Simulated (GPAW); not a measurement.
The system is Ti2O.

```
Ti O
1.0
     2.91940    0.00000    0.00000
    -1.45970    2.52827    0.00000
     0.00000    0.00000    4.71300
Ti O
2 1
Direct
  0.33333 0.66667 0.72126
  0.66667 0.33333 0.27874
  0.00000 0.00000 0.00000
```

```yaml
Program: GPAW 26.7.0
Task: relaxation of cell and atoms
Functional: PBEsol
Dispersion: D3(BJ)+ATM
Potentials_or_basis: PAW data sets generated in the run's folder for this functional
Cutoff: 800 eV
Basis: pw
k_mesh: 8 × 8 × 4
Occupations: fermi-dirac, width 0.05 eV
Spin: no spin polarisation
```

At the start: pressure 0.0 GPa; volume 11.60 Å³/atom.

Task: How do energy, volume and symmetry change on relaxing?

Result: Over 9 steps the energy falls by 27.9 meV/atom and the volume is 11.65 Å³/atom (+0.4 %); space group P-3m1 (No. 164, to 0.05 Å).

The path:
```
step  energy change (eV)  largest force (eV/Å)  pressure (GPa)  volume (Å³)
   1              0.0000                1.2828            0.03        34.79
   2             -0.0407                0.8909            0.04        34.79
   3             -0.0798                0.0437            0.64        34.79
   4             -0.0805                0.0125            0.54        34.82
   5             -0.0826                0.0504           -0.10        34.95
   6             -0.0834                0.0344           -0.40        35.00
   7             -0.0836                0.0046           -0.44        35.00
   8             -0.0836                0.0088           -0.33        34.98
   9             -0.0836                0.0113           -0.12        34.94
```

Final structure:
```
Ti O
1.0
     2.93219    0.00000    0.00000
    -1.46610    2.53935    0.00000
     0.00000    0.00000    4.69295
Ti O
2 1
Direct
  0.33333 0.66667 0.73534
  0.66667 0.33333 0.26466
  0.00000 0.00000 0.00000
```

Caveat: the real-space grid changes only in steps as the cell moves; pairwise dispersion overbinds metals, which lowers pressure and volume.

The GPAW run behind this (3 atoms in its input) took 4 min of wall time on one thread of Arm Neoverse V1. The host was shared with other jobs, which can slow a run.
